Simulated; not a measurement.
A relaxation computed with an electronic-structure code, from input to last step.

```yaml
crystal:
  lattice:
    - [3.2084145896, -3.3079247797, 0.0]
    - [3.2084145896, 3.3079247797, 0.0]
    - [0.0, 0.0, 3.0800573993]
  atoms:
    - { symbol: Al, position: [0.5, 0.5, 0.5] }
    - { symbol: Sb, position: [0.0, 0.0, 0.0] }
    - { symbol: O, position: [0.6881432346, 0.6881432346, 0.0] }
    - { symbol: O, position: [0.7983830712, 0.2016169288, 0.5] }
    - { symbol: O, position: [0.2016169288, 0.7983830712, 0.5] }
    - { symbol: O, position: [0.3118567654, 0.3118567654, 0.0] }
basis:
  ecutwfc: 420
kpoints:
  mp_grid: { grid: [6, 6, 10] }
hamiltonian:
  xc: pbe
scf:
  occupations: { method: gaussian, width: 0.02 }
output:
  forces: true
  stress: true
  eigenvalues: true
relax:
  adjacent_minimum: "off"
  f_tol: 0.01
  max_steps: 30
  cell: { stress_tol: 0.1, fix: [volume] }
```

```bash
dft run input.yaml --threads 1 --pin off --max-ram 2560MiB --backend cpu --events-out ev --progress --plain --runs-dir out
```

The calculation used DFT PBE, scalar-relativistic, plane waves, PAW.

The volume is held at 1.03 times that of the relaxed cell.

Of 5 frames 4 are shown, positions in Å and forces in eV/Å; the SCF threshold varies from step to step. Steps run on the plane waves of an earlier cell, with a Pulay correction in the pressure. The basis is chosen afresh for the last frame, the zero of the energies, and at times for earlier ones too; energy and pressure step there, also at an unchanged geometry.

```xyz
6
Lattice="3.2084 -3.3079 0.0000 3.2084 3.3079 0.0000 0.0000 0.0000 3.0801" Properties=species:S:1:pos:R:3:forces:R:3 pbc="T T T" step=1 free_energy_over_end_meV_per_atom=0.74 pressure_GPa=-5.80
Al    3.2084    0.0000    1.5400    0.0000    0.0000    0.0000
Sb    0.0000    0.0000    0.0000    0.0000    0.0000    0.0000
O     4.4157    0.0000    0.0000    0.0226    0.0000    0.0000
O     3.2084   -1.9741    1.5400    0.0000   -0.2110    0.0000
O     3.2084    1.9741    1.5400    0.0000    0.2110    0.0000
O     2.0011    0.0000    0.0000   -0.0226    0.0000    0.0000
6
Lattice="3.2094 -3.3110 0.0000 3.2094 3.3110 0.0000 0.0000 0.0000 3.0762" Properties=species:S:1:pos:R:3:forces:R:3 pbc="T T T" step=2 free_energy_over_end_meV_per_atom=0.41 pressure_GPa=-5.60
Al    3.2094    0.0000    1.5381    0.0000    0.0000    0.0000
Sb    0.0000    0.0000    0.0000    0.0000    0.0000    0.0000
O     4.4184    0.0000    0.0000   -0.0334    0.0000    0.0000
O     3.2094   -1.9798    1.5381    0.0000   -0.1192    0.0000
O     3.2094    1.9798    1.5381    0.0000    0.1192    0.0000
O     2.0004    0.0000    0.0000    0.0334    0.0000    0.0000
6
Lattice="3.2050 -3.3271 0.0000 3.2050 3.3271 0.0000 0.0000 0.0000 3.0655" Properties=species:S:1:pos:R:3:forces:R:3 pbc="T T T" step=3 free_energy_over_end_meV_per_atom=0.05 pressure_GPa=-5.10
Al    3.2050    0.0000    1.5328    0.0000    0.0000    0.0000
Sb    0.0000    0.0000    0.0000    0.0000    0.0000    0.0000
O     4.4097    0.0000    0.0000   -0.0195    0.0000    0.0000
O     3.2050   -1.9967    1.5328    0.0000   -0.0072    0.0000
O     3.2050    1.9967    1.5328    0.0000    0.0072    0.0000
O     2.0004    0.0000    0.0000    0.0195    0.0000    0.0000
6
Lattice="3.2065 -3.3263 0.0000 3.2065 3.3263 0.0000 0.0000 0.0000 3.0648" Properties=species:S:1:pos:R:3:forces:R:3 pbc="T T T" step=5 free_energy_over_end_meV_per_atom=0.00 pressure_GPa=-5.09
Al    3.2065    0.0000    1.5324    0.0000    0.0000    0.0000
Sb    0.0000    0.0000    0.0000    0.0000    0.0000    0.0000
O     4.4113    0.0000    0.0000   -0.0017    0.0000    0.0000
O     3.2065   -1.9966    1.5324    0.0000    0.0030    0.0000
O     3.2065    1.9966    1.5324    0.0000   -0.0030    0.0000
O     2.0018    0.0000    0.0000    0.0017    0.0000    0.0000
```

The run took 40 s on 1 thread of Arm Neoverse V2, with other jobs on the host, peak memory 0.41 GiB.